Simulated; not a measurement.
**Compressing Ta2O5: a fit and a missing row**

Ta2O5, Pmmm, a = 3.692 Å, b = 3.884 Å, c = 6.525 Å. The structure is a COD entry; whether it is the stable form wasn't checked. The program: PBE, PAW, 420 eV, Γ-centred 10×10×6 mesh on 7 atoms, Gaussian smearing 0.02 eV; no spin polarisation. Shape and atoms are relaxed at each volume; pressure is positive in compression.

```
V (Å³/atom) P (GPa)
     11.765        ?
     12.166    22.60
     12.567    13.79
     12.968     6.33
     13.369     0.00
     13.770    -5.33
     14.171    -9.77
     14.706   -14.49
```

Take V0 = 13.369 Å³/atom, fit the third-order Birch–Murnaghan form to the other rows, and predict the missing pressure.

With the Eulerian strain f = ½[(V0/V)^(2/3) − 1] and y = P/[3f(1 + 2f)^(5/2)], the form is the line y = B0 + 1.5 B0 (B0′ − 4) f. Rows (f, y): 0.03244, 198.5; 0.02105, 197.0; 0.01026, 195.5; -0.00975, 191.4; -0.01905, 188.4; -0.03078, 183.9. Means f = 0.0006950, y = 192.45; Σ(Δf)² = 0.003003, ΣΔfΔy = 0.6739; the slope is their ratio. y = 192.3 + 224.4 f GPa, so B0 = 192.3 GPa and B0′ = 4 + 2 × (224.4)/(3 × 192.3) = 4.78. At V = 11.765, f = 0.04447, y = 202.28 and P = 33.39 GPa. The run gave 33.06 GPa, so the fit is 0.33 GPa too high, a small miss on the scale of the series.

Spin–orbit coupling is left out, which can shift energies with elements as heavy as these.

Cost: 8 runs of about 17 core-minutes in all, on Arm Neoverse V2 (shared hosts).